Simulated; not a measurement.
**CuPd: do energies and stresses tell the same story?**

Method: DFT r2SCAN, scalar-relativistic, plane waves, PAW.

Cutoff 500 eV; k points 14×14×14 on the computed 2-atom cell (Γ-centred); Gaussian smearing, width 0.10 eV; no spin polarisation.

Relaxed cell: Pm-3m, a = 2.980 Å, b = 2.980 Å, c = 2.980 Å, α = 90.00°, β = 90.00°, γ = 90.00°, 2 atoms in the primitive cell. Whether it is the stable form of this composition wasn't checked.

Energies at zero smearing and pressures from the stress tensor, at volumes with shape and atoms relaxed:
| V (Å³/atom) | E − E(first) (meV/atom) | P (GPa) |
| --- | --- | --- |
| 12.436 | 0.00 | 12.58 |
| 12.833 | -22.39 | 5.69 |
| 13.230 | -29.20 | -0.02 |
| 13.627 | -23.11 | -4.74 |
| 14.023 | -6.38 | -8.65 |

Check P = −dE/dV between neighbouring volumes, and get the bulk modulus from the pressures alone.

With 1 eV/Å³ = 160.2 GPa:
```tsv
middle V (Å³/atom)	−ΔE/ΔV (GPa)	mean P (GPa)
12.634	9.039	9.134
13.031	2.747	2.837
13.428	-2.455	-2.381
13.825	-6.756	-6.695
```

The two differ by 0.09 GPa at most. The mean of two end pressures misses the average over a step by about ΔV² P″/12, up to 0.11 GPa here; with that taken off 0.01 GPa remains. Around V = 13.230 Å³/atom, the two neighbours give B = −V ΔP/ΔV = 13.230 × 10.44 / 0.794 = 173.9 GPa, against B0 = 173.0 GPa from the Birch–Murnaghan fit of the energies.

Wall-clock times with 2 atoms in the input, where recorded: r2SCAN single point (5 runs), 10 to 38 s each on one thread (processor not recorded); r2SCAN cell relaxation, 54 s on one thread of Arm Neoverse N1. Launch command: `dft run input.yaml --threads 1 --pin off --max-ram 2560MiB --backend cpu --events-out ev --progress --plain --runs-dir out`. This isn't a like-for-like benchmark. Some hosts were shared, and the program was a development build.
